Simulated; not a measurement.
## One relaxed cell of ZnGeAs2 at several levels

A database entry relaxed whole under r2SCAN at zero pressure (I-42d, No. 122):

```yaml
crystal:
  lattice:
    - [-2.83593, 2.83593, 5.59785]
    - [2.83593, -2.83593, 5.59785]
    - [2.83593, 2.83593, -5.59785]
  atoms:
    - { symbol: Zn, position: [0.00000, 0.00000, 0.00000] }
    - { symbol: Zn, position: [0.75000, 0.25000, 0.50000] }
    - { symbol: Ge, position: [0.50000, 0.50000, 0.00000] }
    - { symbol: Ge, position: [0.25000, 0.75000, 0.50000] }
    - { symbol: As, position: [0.37500, 0.37616, 0.50116] }
    - { symbol: As, position: [0.62384, 0.12500, 0.99884] }
    - { symbol: As, position: [0.87500, 0.87384, 0.49884] }
    - { symbol: As, position: [0.12616, 0.62500, 0.00116] }
```

Its volume is 22.51 Å³ an atom, +0.5 % against the entry's 22.40, which is old or was flagged in a check.

Single points on this cell with plane-wave PAW DFT (r2SCAN 500 eV, hybrids 420 eV; fermi-dirac occupations of width 0.020 eV; no moments): r2SCAN on a 8×8×8 Γ-centred mesh; HSE06 on a 4×4×4 Γ-centred mesh; PBE0 on a 4×4×4 Γ-centred mesh.

Question: How do gap, pressure and charges move from level to level?

Answer: The runs give:

```
 level  gap (eV), or kind  pressure (GPa)  Bader charge of Zn (e)  Bader charge of Ge (e)  Bader charge of As (e)
r2SCAN               0.61             0.0                   +0.58                   +0.52                   -0.55
 HSE06               1.04             0.7                   +0.60                   +0.55                   -0.57
  PBE0               1.61             0.5                   +0.60                   +0.56                   -0.58
```

Under r2SCAN the gap is 0.61 eV, over mesh and band path. HSE06 moves it by +0.44 eV and PBE0 by +1.00 eV; PBE0 keeps its exact exchange at long range, which widens the gap over HSE06's by 0.56 eV on their common mesh.

Caveats: the relaxation kept the start's symmetry; HSE06 is read on its mesh and at the zone's corners, PBE0 on its mesh alone; hybrid pressures are good to a few tenths of a GPa; no spin-orbit coupling, which narrows gaps of heavier elements; pressure is positive in compression.

Timing: 4 timed runs behind this (inputs of 8 atoms) took 3.1 to 9.6 min of wall time each, on 2 threads of Arm Neoverse V2. Launch command: `dft run input.yaml --threads 2 --pin off --max-ram 5632MiB --backend cpu --events-out ev --progress --plain --runs-dir out`. The hosts were shared, so the times are rough. The program was a development build.
